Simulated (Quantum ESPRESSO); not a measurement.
GaS under changes of volume

One of the cells (22.463 Å³/atom); the others are scaled copies at fixed shape and fractional positions:

```
CELL_PARAMETERS angstrom
1.80182 1.04028 7.98931
-1.80182 1.04028 7.98931
0.00000 -2.08057 7.98931
ATOMIC_POSITIONS crystal
Ga 0.05082 0.05082 0.05082
Ga 0.94918 0.94918 0.94918
S 0.76195 0.76195 0.76195
S 0.23805 0.23805 0.23805
```

Measurements of this composition are mostly on another form, of space group No. 194.

- Program: Quantum ESPRESSO 7.5
- Functional: LDA
- Potentials or basis: GBRV 1.5 LDA
- Cutoff: 762 eV
- Density cutoff: 6095 eV
- k mesh: 8 × 8 × 8
- Occupations: fermi-dirac, width 0.05 eV
- Spin: no spin polarisation

```csv
volume (Å³/atom),energy over the lowest point (meV/atom),pressure (GPa),gap on the mesh (eV)
21.115,3.05,1.9,1.70
21.564,0.00,0.3,1.64
22.014,1.27,-1.2,1.53
22.463,6.41,-2.5,1.43
22.912,?,?,?
23.361,26.63,-4.7,1.24
23.811,41.00,-5.6,1.15
```

**Question.** What does the run at 22.912 Å³/atom give?

**Answer.** Energy over the lowest point 14.98 meV/atom; pressure -3.7 GPa; gap on the mesh 1.33 eV.

Worked out: A Birch-Murnaghan fit of order 3 (a polynomial in V^(-2/3)) to the other rows has its minimum at 21.65 Å³/atom with B0 = V·E''(V) = 73 GPa and B' = 4.6 at fixed shape and positions, which overstates the stiffness. It gives 14.99 meV/atom at 22.912 Å³/atom, against the run's 14.98, and -dE/dV = -3.6 GPa, against -3.7. A parabola through the other rows of the gap, of slope -4.92 eV per unit of ln V there, gives 1.34 eV, against the run's 1.33.

Energies are extrapolated to zero smearing.

A mesh can miss the band edges. Spin-orbit coupling on Ga is left out.

Run times: 7 timed runs behind this (LDA single point; inputs of 4 atoms) took 5.3 to 6 min of wall time each (median 5.9 min), on 2 MPI ranks of Intel Xeon Platinum 8488C (Sapphire Rapids). Launch command: `OMP_NUM_THREADS=1 mpirun -n 2 pw.x -nk 2 -in pw.in > pw.out`. The hosts were shared with other jobs, which can slow a run.
